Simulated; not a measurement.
Ba₂YCu₃O₇, a database entry at a rescaled volume

```
CELL_PARAMETERS angstrom
3.87463 0.00000 0.00000
0.00000 3.94004 0.00000
0.00000 0.00000 11.84081
ATOMIC_POSITIONS crystal
Ba 0.50000 0.50000 0.18410
Ba 0.50000 0.50000 0.81590
Y 0.50000 0.50000 0.50000
Cu 0.00000 0.00000 0.00000
Cu 0.00000 0.00000 0.35490
Cu 0.00000 0.00000 0.64510
O 0.00000 0.00000 0.15810
O 0.00000 0.00000 0.84190
O 0.50000 0.00000 0.37790
O 0.50000 0.00000 0.62210
O 0.00000 0.50000 0.37770
O 0.00000 0.50000 0.62230
O 0.00000 0.50000 0.00000
```

The numbers come from plane-wave PAW DFT: r2SCAN, collinear spin, 500 eV, 5×5×2 Γ-centred k points, gaussian occupations (width 0.01 eV). Nothing was relaxed.

The state carries no moments; the state need not be the lowest.

(1) How is the charge shared?

(2) Is the cell too large or too small?

(3) What do density and ELF say about some of the short contacts?

(4) What happens at the Fermi level?

Origin: a database entry at a rescaled volume. Caveats: the k mesh is coarse if the cell is a metal.

## Answers

(1) Bader charges in e: Ba +1.57, Y +2.26, Cu +1.08, O -1.25 to -1.16. In the mean Y gives up most and O takes most.

(2) The pressure is -6.4 GPa (compression positive), so with the atoms held at these fractions the cell would first shrink. The principal stresses -7.5, -6.8, -5.0 GPa differ, so its shape would change too.

(3) Cu–O at 1.87 Å: least valence density 0.79 e/Å³ and ELF 0.27 there. Y–O at 2.42 Å: least valence density 0.31 e/Å³ and ELF 0.14 there. Ba–O at 2.78 Å: least valence density 0.19 e/Å³ and ELF 0.10 there. Both are smooth PAW fields, read partly inside the augmentation spheres.

(4) It is a metal, with about 5.2 states/eV a cell as the mean within 0.25 eV of the Fermi level, mostly O p (64 %) and Cu d (29 %).

The run behind this (13 atoms in its input) took 3.6 min (wall time) on 2 threads (processor not recorded). The program was a development build.
